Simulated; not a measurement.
Sn: the effect of functional

Crystal: Sn.

```
CELL_PARAMETERS angstrom
-1.85597 1.85597 1.85597
1.85597 -1.85597 1.85597
1.85597 1.85597 -1.85597
ATOMIC_POSITIONS crystal
Sn 0.00000 0.00000 0.00000
```

This isn't the form of Sn at room conditions, which is tetragonal (white tin).

The cell isn't the ideal one: volume scaled by 0.94.

Alike in all runs:

```yaml
Program: an electronic-structure code
Task: single point
Potentials_or_basis: all-electron LAPW, scalar-relativistic
Cutoff: 181 eV (chosen from the basis error)
Basis_error_allowed: 0.001 eV/atom
k_mesh: 10 × 10 × 10
Occupations: fermi-dirac, width 0.05 eV
Spin: no spin polarisation
```

Task: One run gave: pressure 2.6 GPa. Which functional did it use?
A. r2SCAN
B. PBEsol
C. LDA

Result: A.

```csv
functional,pressure (GPa)
LDA,-0.5
PBEsol,0.9
r2SCAN,2.6
```

Run times: 3 timed runs behind this needed 2.4 to 3.2 s of wall time each, on one thread of AMD EPYC 7R13 (Zen 3) or Intel Xeon Platinum 8559C (Emerald Rapids). The hosts were shared, so the times are rough. The program was a development build.
